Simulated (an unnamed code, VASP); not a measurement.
**One calculation of BaO2, two programs**

Contents of INCAR:

```
ALGO = Fast ; EDIFF = 1E-7
ENCUT = 520 ; GGA = RP
ISIF = 2 ; ISMEAR = -1
LASPH = T ; LCHARG = F
LREAL = F ; LWAVE = F
NBANDS = 18 ; NELM = 100
PREC = Accurate ; SIGMA = 0.05
```

KPOINTS

```
k-points
0
Gamma
  10 10 10
```

POSCAR

```
BaO2
1.0
   -1.9008000000      1.9008000000      3.3893000000
    1.9008000000     -1.9008000000      3.3893000000
    1.9008000000      1.9008000000     -3.3893000000
Ba O
1 2
Direct
    0.0000000000      0.0000000000      0.0000000000
    0.6093000000      0.6093000000      0.0000000000
    0.3907000000      0.3907000000      0.0000000000
```

KPOINTS_OPT

```
path GXYSGZS1NPY1Z,XP
20
line-mode
reciprocal
 0.0000000000  0.0000000000  0.0000000000  G
 0.0000000000  0.0000000000  0.5000000000  X

 0.0000000000  0.0000000000  0.5000000000  X
-0.1572616499  0.1572616499  0.5000000000  Y

-0.1572616499  0.1572616499  0.5000000000  Y
-0.3286308249  0.3286308249  0.3286308249  S

-0.3286308249  0.3286308249  0.3286308249  S
 0.0000000000  0.0000000000  0.0000000000  G

 0.0000000000  0.0000000000  0.0000000000  G
 0.5000000000  0.5000000000 -0.5000000000  Z

 0.5000000000  0.5000000000 -0.5000000000  Z
 0.3286308249  0.6713691751 -0.3286308249  S1

 0.3286308249  0.6713691751 -0.3286308249  S1
 0.0000000000  0.5000000000  0.0000000000  N

 0.0000000000  0.5000000000  0.0000000000  N
 0.2500000000  0.2500000000  0.2500000000  P

 0.2500000000  0.2500000000  0.2500000000  P
 0.5000000000  0.5000000000 -0.1572616499  Y1

 0.5000000000  0.5000000000 -0.1572616499  Y1
 0.5000000000  0.5000000000 -0.5000000000  Z

 0.0000000000  0.0000000000  0.5000000000  X
 0.2500000000  0.2500000000  0.2500000000  P
```

Contents of input.yaml:

```yaml
crystal:
  lattice:
    - [-1.9008, 1.9008, 3.3893]
    - [1.9008, -1.9008, 3.3893]
    - [1.9008, 1.9008, -3.3893]
  atoms:
    - { symbol: Ba, position: [0.0, 0.0, 0.0] }
    - { symbol: O, position: [0.6093, 0.6093, 0.0] }
    - { symbol: O, position: [0.3907, 0.3907, 0.0] }
hamiltonian:
  xc: rpbe
  pseudopotentials: { kind: paw }
kpoints:
  mp_grid: { grid: [10, 10, 10] }
  band_path:
    path:
      - [[0.0, 0.0, 0.0], [0.0, 0.0, 0.5], [-0.1572616499, 0.1572616499, 0.5], [-0.3286308249, 0.3286308249, 0.3286308249], [0.0, 0.0, 0.0], [0.5, 0.5, -0.5], [0.3286308249, 0.6713691751, -0.3286308249], [0.0, 0.5, 0.0], [0.25, 0.25, 0.25], [0.5, 0.5, -0.1572616499], [0.5, 0.5, -0.5]]
      - [[0.0, 0.0, 0.5], [0.25, 0.25, 0.25]]
    npoints: 14
scf:
  occupations: { method: fermi_dirac, width: 0.05 }
  n_extra_bands: 7
output:
  forces: true
  stress: true
  eigenvalues: true
  fatbands: false
```

Alike in both runs: task band structure; functional RPBE; k mesh 10 × 10 × 10; occupations fermi-dirac, width 0.05 eV; no spin polarisation.

|  | VASP | unnamed code |
| --- | --- | --- |
| version | VASP 6.6.1 | unnamed code |
| potentials or method | VASP PAW PBE potentials, release 64 (Ba_sv, O) | unnamed-code PAW |
| plane-wave cutoff (eV) | 520 | 420 |
| valence electrons in the cell | 22 | 22 |

The unnamed code gave:

```
gap on the k mesh at the Fermi level (eV)       : 2.41
least direct gap on the mesh (eV)               : 2.41
gap along the band path (eV)                    : 2.41
pressure (GPa)                                  : 6.4
largest component of the traceless stress (GPa) : 1.60
rms of the force components (eV/Å)              : 0.116
```

Task: Which values does VASP return?

Result: gap on the k mesh at the Fermi level (eV): 2.30; least direct gap on the mesh (eV): 2.30; gap along the band path (eV): 2.30; pressure (GPa): 8.6; largest component of the traceless stress (GPa): 2.11; rms of the force components (eV/Å): 0.207.

Atom by atom the forces differ by 0.091 eV/Å (rms over components). The functional is the same, so the differences come from potentials, cutoffs and numerics.

Caveats: spin-orbit coupling is left out, which moves the levels of the heavy elements; the PAW data sets were made with another functional, which shifts forces and pressure a little (VASP); the pressure holds a Pulay correction of +0.4 GPa for the finite cutoff (unnamed code); the PAW data sets come from PBE, with cores solved anew for the run's functional, which leaves a small shift of forces and pressure (unnamed code). As with any semilocal functional, this RPBE gap is likely too small.

Time and hardware:

- unnamed code: 6.4 s of wall time on 1 thread of an Intel Xeon at 2.3 GHz, started by `dft run input.yaml --threads 1 --pin off --max-ram 3584MiB --backend cpu --events-out ev --progress --plain --runs-dir out`.

Each run was timed once on a host shared with other jobs, which can slow it. A time includes anything else that the run computed. The unnamed code was a development build. These times show the scale of the cost.
